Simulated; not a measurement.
**Field gradients of HgTe with Se replacing Te from run to run**

Cell of run 1: a supercell of HgTe (space group P3_121) built from a computed structure from the Materials Project (it need not be an observed phase), with all atoms left at the host's positions.

Space group C2 (No. 5); a = 16.1269, b = 9.3109, c = 10.4232 Å.

| site | Wyckoff | site symmetry | x | y | z |
| --- | --- | --- | --- | --- | --- |
| Hg1 | 2a | 2 | 0.0000 | 0.8419 | 0.0000 |
| Hg2 | 4c | 1 | 0.2500 | 0.5919 | 0.0000 |
| Hg4 | 2a | 2 | 0.0000 | 0.3419 | 0.0000 |
| Hg5 | 4c | 1 | 0.1710 | 0.8290 | 0.6667 |
| Hg6 | 4c | 1 | 0.4210 | 0.5790 | 0.6667 |
| Hg7 | 4c | 1 | 0.9210 | 0.5790 | 0.6667 |
| Hg8 | 4c | 1 | 0.1710 | 0.3290 | 0.6667 |
| Se | 2b | 2 | 0.0000 | 0.7572 | 0.5000 |
| Te14 | 4c | 1 | 0.2500 | 0.5072 | 0.5000 |
| Te16 | 2b | 2 | 0.0000 | 0.2572 | 0.5000 |
| Te17 | 4c | 1 | 0.1286 | 0.8714 | 0.1667 |
| Te18 | 4c | 1 | 0.3786 | 0.6214 | 0.1667 |
| Te19 | 4c | 1 | 0.8786 | 0.6214 | 0.1667 |
| Te20 | 4c | 1 | 0.1286 | 0.3714 | 0.1667 |

One atom of each set is listed; the run and its k-mesh use a cell of 24 atoms with edges of 9.31, 9.31, 10.42 Å.

Relaxed positions (PBE, cell held):

Hg1 (0.0000, 0.8394, 0.0000)
Hg2 (0.2495, 0.5907, 0.9981)
Hg4 (0.0000, 0.3439, 0.0000)
Hg5 (0.1688, 0.8281, 0.6641)
Hg6 (0.4211, 0.5780, 0.6655)
Hg7 (0.9245, 0.5842, 0.6609)
Hg8 (0.1703, 0.3291, 0.6678)
Se (0.0000, 0.7491, 0.5000)
Te14 (0.2508, 0.5089, 0.5008)
Te16 (0.0000, 0.2592, 0.5000)
Te17 (0.1289, 0.8680, 0.1692)
Te18 (0.3801, 0.6210, 0.1636)
Te19 (0.8811, 0.6195, 0.1683)
Te20 (0.1278, 0.3767, 0.1710)

All runs are DFT with the program (plane waves and PAW, scalar-relativistic unless spin–orbit coupling is named, Γ-centred meshes, Fermi–Dirac smearing where given) in this cell.

Run 1: PBE, atoms at the host's positions; 420 eV, 3×3×2 k-points, smearing 0.01 eV.
Run 2: PBE, atoms relaxed; 420 eV, 3×3×2 k-points, smearing 0.01 eV.
Run 3: r2SCAN, at the relaxed atoms; 500 eV, 3×3×2 k-points, smearing 0.01 eV.

```csv
run,Hg5 V_zz (η),Hg7 V_zz (η),Se V_zz (η)
1,-42.8 (0.14),-36.1 (0.11),-26.9 (0.47)
2,-42.2 (0.14),-40.5 (0.11),-26.4 (0.57)
3,?,?,?
```

V_zz in 10²¹ V/m²; 3 of the 14 sets of like atoms are followed.

Q: Estimate the row of run 3.

A: Hg5: -48.8 (0.12); Hg7: -46.8 (0.10); Se: -27.3 (0.56). It lies nearest to run 2, from whose tensors on these sites it differs by 6.63 at most (largest principal value of the difference, on Hg5). Taken one at a time, the functional (r2SCAN with its higher cutoff) moves the tensors on these sites by up to 6.63 (largest principal value of the change, on Hg5), the positions of the atoms (as given or relaxed) by 5.41 (Hg7).

The defect repeats with the cell of 24 atoms, so it feels its images: sites between two images don't show the values beside a lone defect, and zeros or small values of η there can come from the images' arrangement. Hg carries a gradient in the pure host already, so the values there aren't the defect's effect alone. Leaving out spin–orbit coupling shifts gradients on Hg by a few per cent in wide-gap crystals, and can shift them far more where the calculated gap is small or absent, as here. The relaxation keeps the site symmetry 2 of the start, so the impurity can move only along its axis; a start off the site could end lower. In run 1 the atoms aren't at the calculated equilibrium (largest force 0.86 eV/Å).

Time and hardware: 3 timed runs behind this (inputs of 24 atoms) needed 42 s to 1.7 min of wall time each, on 4 threads of Intel Xeon 6975P-C (Granite Rapids). Launch command: `dft run input.yaml --threads 4 --pin off --max-ram 8192MiB --backend cpu --events-out ev --progress --plain --runs-dir out`. The machines were shared, so the times are rough. The program was a development build.
